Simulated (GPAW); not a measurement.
# NiPt3 (Pm-3m) in GPAW: a series of runs

The runs below take NiPt3 through relaxation of cell and atoms, with PBEsol+D3(BJ), PBEsol+D3(BJ)+ATM, PBEsol+D4.

Everything below comes from runs of GPAW 26.7.0. Logs are shortened: lines on timing, memory, paths and dates and some standing lists are left out, and cuts for length are marked. The log counts tension as positive stress, the text compression.

## Step 1: The structure

The structure is cubic, space group Pm-3m (No. 221). Conventional cell: a = 3.855 Å, b = 3.855 Å, c = 3.855 Å, α = 90.00°, β = 90.00°, γ = 90.00°. Pt (site symmetry 4/mmm) is surrounded by 8 Pt at 2.73 Å and 4 Ni at 2.73 Å. Ni (site symmetry m-3m) is surrounded by 12 Pt at 2.73 Å.

The cell comes from a database or a generator and needn't be the stable form of this composition.

## Step 2: Relaxation of cell and atoms, PBEsol+D3(BJ), collinear spin, ferromagnetic start

Contents of run.py:

```python
from ase import Atoms
from ase.calculators.mixing import SumCalculator
from ase.filters import FrechetCellFilter
from ase.io import write
from ase.optimize import BFGS
from dftd3.ase import DFTD3
from gpaw import GPAW, PW, setup_paths

setup_paths.insert(0, '.')

atoms = Atoms(['Pt', 'Pt', 'Pt', 'Ni'],
              cell=[[3.8550366, 0.0, 0.0],
                    [0.0, 3.8550366, 0.0],
                    [0.0, 0.0, 3.8550366]],
              scaled_positions=[[0.5, 0.5, 0.0],
                                [0.5, 0.0, 0.5],
                                [0.0, 0.5, 0.5],
                                [0.0, 0.0, 0.0]],
              pbc=True)
atoms.set_initial_magnetic_moments([0.0, 0.0, 0.0, 1.0])

calc = GPAW(mode=PW(600),
            xc='PBEsol',
            kpts={'size': (5, 5, 5), 'gamma': True},
            occupations={'name': 'fermi-dirac', 'width': 0.05},
            nbands=54,
            convergence={'density': 1e-05, 'forces': 0.0001},
            maxiter=150,
            txt='gpaw.txt')
atoms.calc = SumCalculator([calc, DFTD3(method='pbesol', damping='d3bj')])
opt = BFGS(FrechetCellFilter(atoms), trajectory='relax.traj', logfile='-')
done = opt.run(fmax=0.02, steps=60)
calc.write('gs.gpw')
write('result.traj', atoms)
print('Converged:', done)
print('Cell:', atoms.cell.cellpar().round(4))
print('Volume:', round(atoms.get_volume(), 4))
print(atoms.get_scaled_positions().round(5))
```

Potentials or basis: PAW data sets generated in the run's folder for this functional, pw.

Started as:

```
gpaw-setup -f PBEsol Ni Pt
OMP_NUM_THREADS=1 python run.py
```

gpaw.txt:

```text
__  _  _
 | _ |_)|_||  |
 |__||  | ||/\| - 26.7.0

Input parameters:
  mode=PW(ecut=600.0),
  convergence={'density': 1e-05, 'forces': 0.0001},
  kpts=MonkhorstPack(size=(5, 5, 5), gamma=True),
  maxiter=150,
  nbands=54,
  occupations=Occupations(name='fermi-dirac', width=0.05),
  xc=XC(name='PBEsol')

Diagonalizing LCAO Hamiltonian
Converting LCAO to pw mode
   .--------.
  /|        |
 * |        |
 |Pt        |
 | | Pt     |
 | .--------.
 |/    Pt  /
 Ni-------*

Atoms  # Å, Bohr magnetons
|   | symbol |        x |        y |        z |    initial magnetic moments |
|---|--------|----------|----------|----------|-----------------------------|
| 0 |     Pt | 1.927518 | 1.927518 | 0.000000 | ( 0.0000,  0.0000,  0.0000) |
| 1 |     Pt | 1.927518 | 0.000000 | 1.927518 | ( 0.0000,  0.0000,  0.0000) |
| 2 |     Pt | 0.000000 | 1.927518 | 1.927518 | ( 0.0000,  0.0000,  0.0000) |
| 3 |     Ni | 0.000000 | 0.000000 | 0.000000 | ( 0.0000,  0.0000,  1.0000) |

Unit cell  # Å
| periodic |        x |        y |        z |  lengths |    angles |
|----------|----------|----------|----------|----------|-----------|
|      yes | 3.855037 | 0.000000 | 0.000000 | 3.855037 | 90.000000 |
|      yes | 0.000000 | 3.855037 | 0.000000 | 3.855037 | 90.000000 |
|      yes | 0.000000 | 0.000000 | 3.855037 | 3.855037 | 90.000000 |

Number of symmetries: 48
Symmetry operations  # r_c * U_cc + t_c -> r_c
|    | kind |            matrix            |
|----|------|------------------------------|
|  0 |  E   |  1, 0, 0,  0, 1, 0,  0, 0, 1 |
|  1 |  σ   |  1, 0, 0,  0, 1, 0,  0, 0,-1 |
|  2 |  σ   |  1, 0, 0,  0, 0, 1,  0, 1, 0 |
|  3 |  C4  |  1, 0, 0,  0, 0, 1,  0,-1, 0 |
|  4 |  C4  |  1, 0, 0,  0, 0,-1,  0, 1, 0 |
|  5 |  σ   |  1, 0, 0,  0, 0,-1,  0,-1, 0 |
|  6 |  σ   |  1, 0, 0,  0,-1, 0,  0, 0, 1 |
|  7 |  C2  |  1, 0, 0,  0,-1, 0,  0, 0,-1 |
|  8 |  σ   |  0, 1, 0,  1, 0, 0,  0, 0, 1 |
[... 249 lines left out ...]
Stress tensor  # eV/Ang^3
|        x |        y |        z |
|----------|----------|----------|
| 0.029642 | 0.000000 | 0.000000 |
| 0.000000 | 0.029642 | 0.000000 |
| 0.000000 | 0.000000 | 0.029642 |

Forces  # eV/Ang
|        x |        y |       z |
|----------|----------|---------|
| -0.00000 |  0.00000 | 0.00000 |  # Pt   0
|  0.00000 |  0.00000 | 0.00000 |  # Pt   1
|  0.00000 | -0.00000 | 0.00000 |  # Pt   2
| -0.00000 | -0.00000 | 0.00000 |  # Ni   3

Interpolating wave functions to new cell

         Pt
            Pt
              Pt
       Ni

Atoms  # Å, Bohr magnetons
[... 275 lines left out ...]
|         x |         y |        z |
|-----------|-----------|----------|
|  0.012572 | -0.000000 | 0.000000 |
| -0.000000 |  0.012572 | 0.000000 |
|  0.000000 |  0.000000 | 0.012572 |

Forces  # eV/Ang
|       x |        y |       z |
|---------|----------|---------|
| 0.00000 | -0.00000 | 0.00000 |  # Pt   0
| 0.00000 |  0.00000 | 0.00000 |  # Pt   1
| 0.00000 |  0.00000 | 0.00000 |  # Pt   2
| 0.00000 |  0.00000 | 0.00000 |  # Ni   3

Interpolating wave functions to new cell

        Pt
            Pt
             Pt
       Ni

Atoms  # Å, Bohr magnetons
|   | symbol |         x |         y |         z |    initial magnetic moments |
|---|--------|-----------|-----------|-----------|-----------------------------|
| 0 |     Pt |  1.894766 |  1.894766 |  0.000000 | ( 0.0000,  0.0000,  0.2707) |
| 1 |     Pt |  1.894766 |  0.000000 |  1.894766 | ( 0.0000,  0.0000,  0.2707) |
| 2 |     Pt | -0.000000 |  1.894766 |  1.894766 | ( 0.0000,  0.0000,  0.2707) |
| 3 |     Ni | -0.000000 | -0.000000 | -0.000000 | ( 0.0000,  0.0000,  0.8195) |

Unit cell  # Å
| periodic |        x |        y |         z |  lengths |    angles |
|----------|----------|----------|-----------|----------|-----------|
|      yes | 3.789533 | 0.000000 | -0.000000 | 3.789533 | 90.000000 |
|      yes | 0.000000 | 3.789533 |  0.000000 | 3.789533 | 90.000000 |
|      yes | 0.000000 | 0.000000 |  3.789533 | 3.789533 | 90.000000 |

Number of symmetries: 48
Symmetry operations  # r_c * U_cc + t_c -> r_c
|    | kind |            matrix            |
|----|------|------------------------------|
|  0 |  E   |  1, 0, 0,  0, 1, 0,  0, 0, 1 |
|  1 |  σ   |  1, 0, 0,  0, 1, 0,  0, 0,-1 |
|  2 |  σ   |  1, 0, 0,  0, 0, 1,  0, 1, 0 |
|  3 |  C4  |  1, 0, 0,  0, 0, 1,  0,-1, 0 |
|  4 |  C4  |  1, 0, 0,  0, 0,-1,  0, 1, 0 |
|  5 |  σ   |  1, 0, 0,  0, 0,-1,  0,-1, 0 |
|  6 |  σ   |  1, 0, 0,  0,-1, 0,  0, 0, 1 |
|  7 |  C2  |  1, 0, 0,  0,-1, 0,  0, 0,-1 |
|  8 |  σ   |  0, 1, 0,  1, 0, 0,  0, 0, 1 |
[... 245 lines left out ...]
No gap
No difference between direct/indirect transitions

Stress tensor  # eV/Ang^3
|         x |         y |         z |
|-----------|-----------|-----------|
| -0.056415 |  0.000000 |  0.000000 |
|  0.000000 | -0.056415 |  0.000000 |
|  0.000000 |  0.000000 | -0.056415 |

Forces  # eV/Ang
|        x |        y |        z |
|----------|----------|----------|
|  0.00000 |  0.00000 |  0.00000 |  # Pt   0
|  0.00000 |  0.00000 | -0.00000 |  # Pt   1
| -0.00000 |  0.00000 |  0.00000 |  # Pt   2
|  0.00000 | -0.00000 |  0.00000 |  # Ni   3

Interpolating wave functions to new cell

        Pt
            Pt
             Pt
       Ni

Atoms  # Å, Bohr magnetons
|   | symbol |         x |        y |        z |    initial magnetic moments |
|---|--------|-----------|----------|----------|-----------------------------|
| 0 |     Pt |  1.897078 | 1.897078 | 0.000000 | ( 0.0000,  0.0000,  0.1973) |
| 1 |     Pt |  1.897078 | 0.000000 | 1.897078 | ( 0.0000,  0.0000,  0.1973) |
| 2 |     Pt | -0.000000 | 1.897078 | 1.897078 | ( 0.0000,  0.0000,  0.1973) |
| 3 |     Ni |  0.000000 | 0.000000 | 0.000000 | ( 0.0000,  0.0000,  0.6587) |

Unit cell  # Å
| periodic |        x |         y |         z |  lengths |    angles |
|----------|----------|-----------|-----------|----------|-----------|
|      yes | 3.794156 | -0.000000 | -0.000000 | 3.794156 | 90.000000 |
|      yes | 0.000000 |  3.794156 |  0.000000 | 3.794156 | 90.000000 |
|      yes | 0.000000 |  0.000000 |  3.794156 | 3.794156 | 90.000000 |

Number of symmetries: 48
Symmetry operations  # r_c * U_cc + t_c -> r_c
|    | kind |            matrix            |
|----|------|------------------------------|
|  0 |  E   |  1, 0, 0,  0, 1, 0,  0, 0, 1 |
|  1 |  σ   |  1, 0, 0,  0, 1, 0,  0, 0,-1 |
|  2 |  σ   |  1, 0, 0,  0, 0, 1,  0, 1, 0 |
|  3 |  C4  |  1, 0, 0,  0, 0, 1,  0,-1, 0 |
|  4 |  C4  |  1, 0, 0,  0, 0,-1,  0, 1, 0 |
|  5 |  σ   |  1, 0, 0,  0, 0,-1,  0,-1, 0 |
|  6 |  σ   |  1, 0, 0,  0,-1, 0,  0, 0, 1 |
|  7 |  C2  |  1, 0, 0,  0,-1, 0,  0, 0,-1 |
|  8 |  σ   |  0, 1, 0,  1, 0, 0,  0, 0, 1 |
[... 242 lines left out ...]
No gap
No difference between direct/indirect transitions

Stress tensor  # eV/Ang^3
|         x |         y |         z |
|-----------|-----------|-----------|
| -0.049474 |  0.000000 |  0.000000 |
|  0.000000 | -0.049474 |  0.000000 |
|  0.000000 |  0.000000 | -0.049474 |

Forces  # eV/Ang
|        x |        y |        z |
|----------|----------|----------|
|  0.00000 | -0.00000 |  0.00000 |  # Pt   0
|  0.00000 | -0.00000 |  0.00000 |  # Pt   1
| -0.00000 | -0.00000 | -0.00000 |  # Pt   2
|  0.00000 |  0.00000 | -0.00000 |  # Ni   3

# Writing to gs.gpw (mode='')
```

It took 4.3 min on 1 thread of Arm Neoverse V2, shared host; peak memory 0.26 GiB.

Results:

| Item | Value |
| --- | --- |
| Free energy | -32.6782 eV |
| Relaxed volume | 13.65 Å³/atom |
| Relaxed cell | a = 3.794 Å, b = 3.794 Å, c = 3.794 Å, α = 90.00°, β = 90.00°, γ = 90.00° |
| Space group after relaxing (to 0.05 Å) | Pm-3m (No. 221) |
| Energy gained by relaxing | 26.3 meV/atom |
| Ionic steps | 4 |
| Pressure after relaxing | -0.1 GPa |
| Band gap on the k mesh | none (metal or under the smearing width) |
| Net moment | 1.24 μB per cell |
| Site moments | Pt +0.20; Ni +0.67 μB |
| Dispersion energy per atom | -0.682 eV |

The path:
| step | energy change (eV) | largest force (eV/Å) | pressure (GPa) | volume (Å³) |
| --- | --- | --- | --- | --- |
| 1 | 0.0000 | 0.0000 | -11.83 | 57.29 |
| 2 | -0.0423 | 0.0000 | -9.33 | 56.65 |
| 3 | -0.1047 | 0.0000 | 0.97 | 54.42 |
| 4 | -0.1051 | 0.0000 | -0.07 | 54.62 |

Final structure:
```cif
data_structure
_symmetry_space_group_name_H-M 'P 1'
_symmetry_Int_Tables_number 1
_cell_length_a 3.7942
_cell_length_b 3.7942
_cell_length_c 3.7942
_cell_angle_alpha 90.000
_cell_angle_beta 90.000
_cell_angle_gamma 90.000
_cell_volume 54.62
loop_
_atom_site_label
_atom_site_type_symbol
_atom_site_fract_x
_atom_site_fract_y
_atom_site_fract_z
_atom_site_occupancy
Pt1 Pt 0.50000 0.50000 0.00000 1
Pt2 Pt 0.50000 0.00000 0.50000 1
Pt3 Pt 0.00000 0.50000 0.50000 1
Ni1 Ni 0.00000 0.00000 0.00000 1
```

Caveat: each step starts from the last one's moments, so a moment once lost doesn't come back; the stock nickel data set gives pressures a few GPa off other programs; the real-space grid changes only in steps as the cell moves; pairwise dispersion overbinds metals, which lowers pressure and volume.

## Step 3: Relaxation of cell and atoms, PBEsol+D3(BJ)+ATM, collinear spin, ferromagnetic start

run.py, as its differences from that of step 2:

```diff
@@ -29,3 +29,3 @@
             txt='gpaw.txt')
-atoms.calc = SumCalculator([calc, DFTD3(method='pbesol', damping='d3bj')])
+atoms.calc = SumCalculator([calc, DFTD3(damping='d3bj', params_tweaks=dict(method='pbesol', atm=True))])
 opt = BFGS(FrechetCellFilter(atoms), trajectory='relax.traj', logfile='-')
```

Potentials or basis: PAW data sets generated in the run's folder for this functional, pw.

Started as:

```
gpaw-setup -f PBEsol Ni Pt
OMP_NUM_THREADS=1 python run.py
```

Wall time 4.3 min (1 thread of Arm Neoverse V2, shared host); peak memory 0.26 GiB.

Results (log left out):

| Quantity | Value |
| --- | --- |
| Free energy | -32.2606 eV |
| Relaxed volume | 13.78 Å³/atom |
| Relaxed cell | a = 3.805 Å, b = 3.805 Å, c = 3.805 Å, α = 90.00°, β = 90.00°, γ = 90.00° |
| Space group after relaxing (to 0.05 Å) | Pm-3m (No. 221) |
| Energy gained by relaxing | 17.2 meV/atom |
| Ionic steps | 4 |
| Pressure after relaxing | 0.0 GPa |
| Band gap on the k mesh | none (metal or under the smearing width) |
| Net moment | 1.32 μB per cell |
| Site moments | Pt +0.22; Ni +0.71 μB |
| Dispersion energy per atom | -0.573 eV |

Step by step:
```csv
step,energy change (eV),largest force (eV/Å),pressure (GPa),volume (Å³)
1,0.0000,0.0000,-9.67,57.29
2,-0.0281,0.0000,-7.56,56.76
3,-0.0687,0.0000,0.58,54.98
4,-0.0688,0.0000,-0.03,55.11
```

Final structure:
```
CELL_PARAMETERS angstrom
3.80537 0.00000 0.00000
0.00000 3.80537 0.00000
0.00000 0.00000 3.80537
ATOMIC_POSITIONS crystal
Pt 0.50000 0.50000 0.00000
Pt 0.50000 0.00000 0.50000
Pt 0.00000 0.50000 0.50000
Ni 0.00000 0.00000 0.00000
```

Levels at points of the mesh, in eV from the Fermi level:
Spin up:
```csv
k point,band 28,band 29,band 30,band 31,band 32,band 33,band 34,band 35,band 36,band 37
"(0.00, 0.00, 0.00)",-0.33,-0.33,0.24,0.70,0.70,0.70,1.77,1.77,1.77,9.26
```
Spin down:
| k point | band 28 | band 29 | band 30 | band 31 | band 32 | band 33 | band 34 | band 35 |
| --- | --- | --- | --- | --- | --- | --- | --- | --- |
| (0.00, 0.00, 0.00) | 0.31 | 0.31 | 0.38 | 0.88 | 0.88 | 0.88 | 1.79 | 1.79 |

Caveat: each step starts from the last one's moments, so a moment once lost doesn't come back; the stock nickel data set gives pressures a few GPa off other programs; the real-space grid changes only in steps as the cell moves; pairwise dispersion overbinds metals, which lowers pressure and volume. Spin-orbit coupling is left out, which matters for the levels of Pt.

## Step 4: Relaxation of cell and atoms, PBEsol+D4, collinear spin, ferromagnetic start

run.py, as its differences from that of step 3:

```diff
@@ -5,3 +5,3 @@
 from ase.optimize import BFGS
-from dftd3.ase import DFTD3
+from dftd4.ase import DFTD4
 from gpaw import GPAW, PW, setup_paths
@@ -29,3 +29,3 @@
             txt='gpaw.txt')
-atoms.calc = SumCalculator([calc, DFTD3(damping='d3bj', params_tweaks=dict(method='pbesol', atm=True))])
+atoms.calc = SumCalculator([calc, DFTD4(method='pbesol')])
 opt = BFGS(FrechetCellFilter(atoms), trajectory='relax.traj', logfile='-')
```

Started as:

```
gpaw-setup -f PBEsol Ni Pt
OMP_NUM_THREADS=1 python run.py
```

It took 4.3 min on 1 thread of Arm Neoverse V2, shared host; peak memory 0.26 GiB.

Results (log left out):

```
Free energy                            : -31.5998 eV
Relaxed volume                         : 13.84 Å³/atom
Relaxed cell                           : a = 3.811 Å, b = 3.811 Å, c = 3.811 Å, α = 90.00°, β = 90.00°, γ = 90.00°
Space group after relaxing (to 0.05 Å) : Pm-3m (No. 221)
Energy gained by relaxing              : 13.4 meV/atom
Ionic steps                            : 4
Pressure after relaxing                : 0.0 GPa
Band gap on the k mesh                 : none (metal or under the smearing width)
Net moment                             : 1.36 μB per cell
Site moments                           : Pt +0.23; Ni +0.73 μB
Dispersion energy per atom             : -0.406 eV
```

The path:
| step | energy change (eV) | largest force (eV/Å) | pressure (GPa) | volume (Å³) |
| --- | --- | --- | --- | --- |
| 1 | 0.0000 | 0.0000 | -8.51 | 57.29 |
| 2 | -0.0217 | 0.0000 | -6.66 | 56.83 |
| 3 | -0.0534 | 0.0000 | 0.47 | 55.24 |
| 4 | -0.0534 | 0.0000 | -0.02 | 55.34 |

Final structure:
```yaml
crystal:
  lattice:
    - [3.81084, 0.00000, 0.00000]
    - [0.00000, 3.81084, 0.00000]
    - [0.00000, 0.00000, 3.81084]
  atoms:
    - { symbol: Pt, position: [0.50000, 0.50000, 0.00000] }
    - { symbol: Pt, position: [0.50000, 0.00000, 0.50000] }
    - { symbol: Pt, position: [0.00000, 0.50000, 0.50000] }
    - { symbol: Ni, position: [0.00000, 0.00000, 0.00000] }
```

Levels at points of the mesh, in eV from the Fermi level:
Spin up:
```tsv
k point	band 29	band 30	band 31	band 32	band 33	band 34	band 35	band 36
(0.00, 0.00, 0.00)	-0.34	0.24	0.69	0.69	0.69	1.77	1.77	1.77
```
Spin down:
```tsv
k point	band 29	band 30	band 31	band 32	band 33	band 34
(0.00, 0.00, 0.00)	0.31	0.38	0.87	0.87	0.87	1.80
```

Caveat: each step starts from the last one's moments, so a moment once lost doesn't come back; the stock nickel data set gives pressures a few GPa off other programs; the real-space grid changes only in steps as the cell moves; pairwise dispersion overbinds metals, which lowers pressure and volume.

## Step 5: Overview

| level | gap on the mesh (eV) | pressure (GPa) | moment (μB) | relaxed volume (Å³/atom) |
| --- | --- | --- | --- | --- |
| PBEsol+D3(BJ) | none | -0.1 | 1.24 | 13.65 |
| PBEsol+D3(BJ)+ATM | none | 0.0 | 1.32 | 13.78 |
| PBEsol+D4 | none | 0.0 | 1.36 | 13.84 |

Alike in all rows: task relaxation of cell and atoms; potentials or basis PAW data sets generated in the run's folder for this functional, pw; spin collinear, ferromagnetic start; cell relaxed; k mesh 5 × 5 × 5; cutoff (eV) 600; smearing fermi-dirac 0.05 eV.

Caveats: each step starts from the last one's moments, so a moment once lost doesn't come back; the stock nickel data set gives pressures a few GPa off other programs; the real-space grid changes only in steps as the cell moves; pairwise dispersion overbinds metals, which lowers pressure and volume.

Absolute energies hang on the potentials; compare differences alone.
